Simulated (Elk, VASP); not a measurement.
## Elastic constants of ScF3 and what follows from them

The cell as given, ahead of any relaxation:

The structure is cubic, space group Pm-3m (No. 221). Conventional cell: a = 4.012 Å, b = 4.012 Å, c = 4.012 Å, α = 90.00°, β = 90.00°, γ = 90.00°. Sc (site symmetry m-3m) has 6 F at 2.01 Å as nearest neighbours. Around F (site symmetry 4/mmm) lie 2 Sc at 2.01 Å.

Constants in GPa on the cubic axes, for the cell relaxed at the run's level, with the atoms relaxed in the strained cells where symmetry lets them move; no spin polarisation, no spin-orbit coupling. Meshes are those of the run's cell of 4 atoms. Occupations: fermi-dirac 0.05 eV (run 1). Space group Pm-3m.

```csv
run,level,program and potentials,k mesh,cell,C11,C12,C44
1,LDA,"VASP, LDA PAW files F, Sc_sv, 600 eV",5 × 5 × 5,"relaxed, 15.77 Å³ an atom",282.4,18.6,17.0
```

Q: Work out the bulk, shear and Young's moduli of a random polycrystal, Poisson's ratio and the anisotropy, and test the cell's stability.

A: From the values as printed: B = (C11 + 2 C12)/3 = 106.5 GPa. Voigt: G_V = (C11 - C12 + 3 C44)/5 = 63.0; Reuss: G_R = 5 C44 (C11 - C12)/[4 C44 + 3 (C11 - C12)] = 26.1; Hill's mean, from the unrounded bounds, G = 44.5 GPa. Young's modulus E = 9BG/(3B + G) = 117.2 GPa, Poisson's ratio ν = (3B - 2G)/[2(3B + G)] = 0.317. Zener's ratio 2 C44/(C11 - C12) = 0.13, so the crystal is stiffest along ⟨100⟩ and softest along ⟨111⟩. C11 > |C12|, C11 + 2 C12 > 0 and C44 > 0 hold, so the cell is stable against small uniform strains, which says nothing of soft phonons. Voigt's and Reuss's bounds lie far apart, so Hill's mean is rough. An equation of state at this level (Elk, all-electron APW+lo, large basis; mesh 7 × 7 × 7) gives B0 = 107.6 GPa at its minimum of 15.69 Å³ an atom, against 15.77 here.

Wall times: LDA equation of state in Elk, 12 min on 4 threads of AMD EPYC 9R45 (Zen 5). The times give a sense of scale, and aren't a controlled comparison. The hosts were shared with other jobs.
